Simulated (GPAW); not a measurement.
# Li2O (Fm-3m) in GPAW: convergence with bands over plane waves of the response, part 2 of 2

GPAW 26.7.0. The steps go on from the part before.

## Step 3: With bands over plane waves of the response 0.25

run.py reads:

```python
import json
import numpy as np
import spglib
from ase import Atoms
from ase.dft.bandgap import bandgap
from ase.io import read, write
from gpaw import GPAW, PW
from gpaw.response.g0w0 import G0W0

atoms = read('Li2O.cif')
cell, positions, numbers = spglib.find_primitive(
    (atoms.cell[:], atoms.get_scaled_positions(), atoms.numbers), symprec=1e-4)
atoms = Atoms(numbers, cell=cell, scaled_positions=positions, pbc=True)

calc = GPAW(mode=PW(650),
            xc='PBE',
            kpts={'size': (5, 5, 5), 'gamma': True},
            occupations={'name': 'fermi-dirac', 'width': 0.001},
            nbands=12,
            convergence={'density': 1e-06},
            maxiter=150,
            txt='gpaw.txt')
atoms.calc = calc
energy = atoms.get_potential_energy()
calc.write('gs.gpw')
write('result.traj', atoms)
print(f'Energy: {energy:.6f} eV')
print('Fermi level:', round(calc.get_fermi_level(), 4), 'eV')
print(f'Gap: {bandgap(calc)[0]:.4f} eV, direct: {bandgap(calc, direct=True)[0]:.4f} eV')

calc.diagonalize_full_hamiltonian(nbands=22)
calc.write('full.gpw', mode='all')

ibz = calc.get_ibz_k_points()
gap, vbm, cbm = bandgap(calc, output=None)
gap, direct, _ = bandgap(calc, direct=True, output=None)
gamma = int(np.abs(ibz).sum(1).argmin())
kpts = sorted({gamma, vbm[1], cbm[1], direct[1]})
gw = G0W0(calc='full.gpw',
          filename='gw',
          ecut=120,
          ecut_extrapolation=False,
          relbands=(-1, 1),
          kpts=kpts,
          integrate_gamma='WS',
          nbands=18,
          ppa=True)
gw.calculate()
results = {mode: {key: np.asarray(r[key]).tolist() for key in ['f', 'eps', 'vxc', 'exx', 'sigma', 'Z', 'qp', 'sigma_eskn']}
           for mode, r in gw.all_results.items()}
json.dump({'kpts': ibz[kpts].tolist(), 'results': results}, open('gw.json', 'w'))
for mode, r in results.items():
    f, qp = np.array(r['f']), np.array(r['qp'])
    print(mode, 'quasiparticle energies (eV):')
    print(qp.round(3))
    print(mode, 'gap:', round(qp[f < 0.5].min() - qp[f > 0.5].max(), 4), 'eV')
```

Li2O.cif is that of step 2.

Potentials or basis: GPAW PAW data sets (gpaw-data 1.2.1), pw.

Launch:

```sh
$ OMP_NUM_THREADS=1 python run.py
```

The run converged. Its results:

```
Free energy                              : -14.4041 eV
Band gap on the k mesh, mean-field level : 5.09 eV, direct
Quasiparticle gap                        : 7.17 eV
Least direct quasiparticle gap           : 7.17 eV
```

## Step 4: With bands over plane waves of the response 0.4

Edit run.py of step 3 so:

```diff
@@ -30,3 +30,3 @@
 
-calc.diagonalize_full_hamiltonian(nbands=22)
+calc.diagonalize_full_hamiltonian(nbands=34)
 calc.write('full.gpw', mode='all')
@@ -45,3 +45,3 @@
           integrate_gamma='WS',
-          nbands=18,
+          nbands=30,
           ppa=True)
```

Li2O.cif is that of step 3.

Launch:

```sh
$ OMP_NUM_THREADS=1 python run.py
```

Results (log left out):

```
Free energy                              : -14.4041 eV
Band gap on the k mesh, mean-field level : 5.09 eV, direct
Quasiparticle gap                        : 7.18 eV
Least direct quasiparticle gap           : 7.18 eV
```

## Step 5: With bands over plane waves of the response 0.6

Edit run.py of step 4 so:

```diff
@@ -30,3 +30,3 @@
 
-calc.diagonalize_full_hamiltonian(nbands=34)
+calc.diagonalize_full_hamiltonian(nbands=49)
 calc.write('full.gpw', mode='all')
@@ -45,3 +45,3 @@
           integrate_gamma='WS',
-          nbands=30,
+          nbands=45,
           ppa=True)
```

Li2O.cif is that of step 4.

Launch:

```sh
$ OMP_NUM_THREADS=1 python run.py
```

It converged, with:

- Free energy: -14.4041 eV
- Band gap on the k mesh, mean-field level: 5.09 eV, direct
- Quasiparticle gap: 7.23 eV
- Least direct quasiparticle gap: 7.23 eV

## Step 6: With bands over plane waves of the response 0.8

Edit run.py of step 5 so:

```diff
@@ -30,3 +30,3 @@
 
-calc.diagonalize_full_hamiltonian(nbands=49)
+calc.diagonalize_full_hamiltonian(nbands=64)
 calc.write('full.gpw', mode='all')
@@ -45,3 +45,3 @@
           integrate_gamma='WS',
-          nbands=45,
+          nbands=60,
           ppa=True)
```

Li2O.cif is that of step 5.

Potentials or basis: GPAW PAW data sets (gpaw-data 1.2.1), pw.

Launch:

```sh
$ OMP_NUM_THREADS=1 python run.py
```

It converged, with:

```
Free energy                              : -14.4041 eV
Band gap on the k mesh, mean-field level : 5.09 eV, direct
Quasiparticle gap                        : 7.28 eV
Least direct quasiparticle gap           : 7.28 eV
```

## Step 7: With bands over plane waves of the response 1

Edit run.py of step 6 so:

```diff
@@ -30,3 +30,3 @@
 
-calc.diagonalize_full_hamiltonian(nbands=64)
+calc.diagonalize_full_hamiltonian(nbands=79)
 calc.write('full.gpw', mode='all')
@@ -45,3 +45,3 @@
           integrate_gamma='WS',
-          nbands=60,
+          nbands=75,
           ppa=True)
```

Li2O.cif is that of step 6.

Launch:

```sh
$ OMP_NUM_THREADS=1 python run.py
```

Results (log left out):

| Item | Value |
| --- | --- |
| Free energy | -14.4041 eV |
| Band gap on the k mesh, mean-field level | 5.09 eV, direct |
| Quasiparticle gap | 7.31 eV |
| Least direct quasiparticle gap | 7.31 eV |

## Step 8: With bands over plane waves of the response 1.4

Edit run.py of step 7 so:

```diff
@@ -30,3 +30,3 @@
 
-calc.diagonalize_full_hamiltonian(nbands=79)
+calc.diagonalize_full_hamiltonian(nbands=109)
 calc.write('full.gpw', mode='all')
@@ -45,3 +45,3 @@
           integrate_gamma='WS',
-          nbands=75,
+          nbands=105,
           ppa=True)
```

Li2O.cif is that of step 7.

Launch:

```sh
$ OMP_NUM_THREADS=1 python run.py
```

It converged, with:

```yaml
Free_energy: -14.4041 eV
Band_gap_on_the_k_mesh_mean-field_level: 5.09 eV, direct
Quasiparticle_gap: 7.34 eV
Least_direct_quasiparticle_gap: 7.34 eV
```

## Step 9: Summary

```
bands over plane waves of the response  quasiparticle gap at the points computed (eV)  SCF cycles
                                  0.15                                          7.287          11
                                  0.25                                          7.171          11
                                   0.4                                          7.176          11
                                   0.6                                          7.233          11
                                   0.8                                          7.278          11
                                     1                                          7.310          11
                                   1.4                                          7.343          11
```

Against the tightest run, the quasiparticle gap at the points computed stays within 0.05 eV from 1 on. The tightest run that finished is the yardstick and may itself not be fully converged.

Caveats: all runs use coarse meshes; the quasiparticle gap is taken among the few k points that were corrected; the long-wavelength limit can be off by a per cent or two; an odd mesh through Γ misses points on the zone boundary, where band edges often lie.
